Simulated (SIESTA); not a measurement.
GeSe:

```
CELL_PARAMETERS angstrom
10.79000 0.00000 0.00000
0.00000 3.82000 0.00000
0.00000 0.00000 4.38000
ATOMIC_POSITIONS crystal
Se 0.14800 0.25000 0.50300
Se 0.64800 0.25000 0.99700
Se 0.35200 0.75000 0.00300
Se 0.85200 0.75000 0.49700
Ge 0.87900 0.25000 0.10600
Ge 0.37900 0.25000 0.39400
Ge 0.62100 0.75000 0.60600
Ge 0.12100 0.75000 0.89400
```

Base run:

- Program: SIESTA 5.4.2
- Functional: PBE
- Potentials or basis: PseudoDojo 0.4 standard (PBE files)
- Basis: TZP (energy shift 0.003 Ry; two zetas on semicore shells)
- Grid cutoff: 800 Ry
- Energy shift: 0.003 Ry
- k mesh: 3 × 7 × 6
- Occupations: fermi-dirac, width 0.05 eV
- Spin: no spin polarisation

Its results: band gap on the k mesh 0.70 eV, indirect (least direct gap 0.77 eV); pressure 4.9 GPa; largest force 0.629 eV/Å.

After a change of settings the same cell gave: band gap on the k mesh 0.90 eV, direct; pressure 13.9 GPa; largest force 2.001 eV/Å. Which change was it?
A. basis from TZP (energy shift 0.003 Ry; two zetas on semicore shells) to SZ (energy shift 0.01 Ry); energy shift from 0.003 Ry to 0.01 Ry
B. potentials or basis from PseudoDojo 0.4 standard (PBE files) to SG15 1.2 (PBE files) or PseudoDojo by element; basis from TZP (energy shift 0.003 Ry; two zetas on semicore shells) to DZP (energy shift 0.003 Ry; two zetas on semicore shells); valence electrons from 120 to 80
C. functional from PBE to vdW-DF-cx; basis from TZP (energy shift 0.003 Ry; two zetas on semicore shells) to DZP (energy shift 0.003 Ry; two zetas on semicore shells)
D. basis from TZP (energy shift 0.003 Ry; two zetas on semicore shells) to SZ (energy shift 0.003 Ry)

D.

Caveats: the basis of atomic orbitals isn't converged, which shifts pressures, moduli and gaps; the basis has no polarisation orbitals (some runs); forces of over 1 eV/Å show positions far from the minimum, so gaps and moduli don't describe the material at rest (some runs).

Wall time of the runs with 8 atoms in the input: PBE band structure (4 runs), 30 s to 3.8 min each; vdW-DF-cx band structure, 4.5 min. They ran on one thread of Arm Neoverse V1 or Intel Xeon 6975P-C (Granite Rapids). Launch command of the longest: `siesta < GeSe.fdf > GeSe.out 2>&1`. The times give a sense of scale, and aren't a controlled comparison. The hosts were shared with other jobs.
